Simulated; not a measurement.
# Several inputs for SiH₈N₂F₆

Cell: a structure deposited in the COD whose atoms were relaxed with PBE, the cell held.

Space group P6_3mc (No. 186); a = 5.8955, c = 9.5990 Å, γ = 120.00°.

```csv
site,Wyckoff,site symmetry,x,y,z
Si,2b,3m.,0.3333,0.6667,0.2436
H3,6c,.m.,0.5715,0.1430,0.4034
H9,6c,.m.,0.8093,0.9047,0.5542
H15,2b,3m.,0.6667,0.3333,0.2612
H17,2a,3m.,0.0000,0.0000,0.6962
N19,2b,3m.,0.6667,0.3333,0.3682
N21,2a,3m.,0.0000,0.0000,0.5891
F23,6c,.m.,0.0583,0.5292,0.1408
F29,6c,.m.,0.1955,0.3911,0.3478
```

One atom of each set is listed.

Reference run. Computed with an electronic-structure code: DFT, PBE, plane waves and PAW, scalar-relativistic, 420 eV cutoff, Γ-centred 4×4×2 k-points, Fermi–Dirac smearing 0.02 eV.

It gives V_zz (10²¹ V/m²) F29 11.86 (η 0.09), H15 3.15 (η 0.00), N21 0.14 (η 0.00), among others. Each of these runs changes the input as listed (caps on SCF iterations aside):

A. kpoints.mp_grid: mp_grid → Mp_grid
B. basis.ecutwfc: not typed → 200 eV

Q: Which of these changes matter for the gradients?

A: 

| run | F29 V_zz (η) | H15 V_zz (η) | N21 V_zz (η) | largest change of a gradient tensor, all atoms | note |
| --- | --- | --- | --- | --- | --- |
| A | – | – | – | – | refused: unknown field `Mp_grid` |
| B | 8.46 (0.04) | 2.84 (0.00) | 0.17 (0.00) | 3.41 | converged; cutoff below the recommended one |

Run B moves a gradient tensor by up to 3.41, on F29 (V_zz from 11.86 to 8.46). Run A holds a misspelt key.

On the reference run: The lattice is static: at room temperature ammonium may turn and average the couplings of its hydrogen. The entry's hydrogen positions were far off; the other atoms hardly move on relaxation.
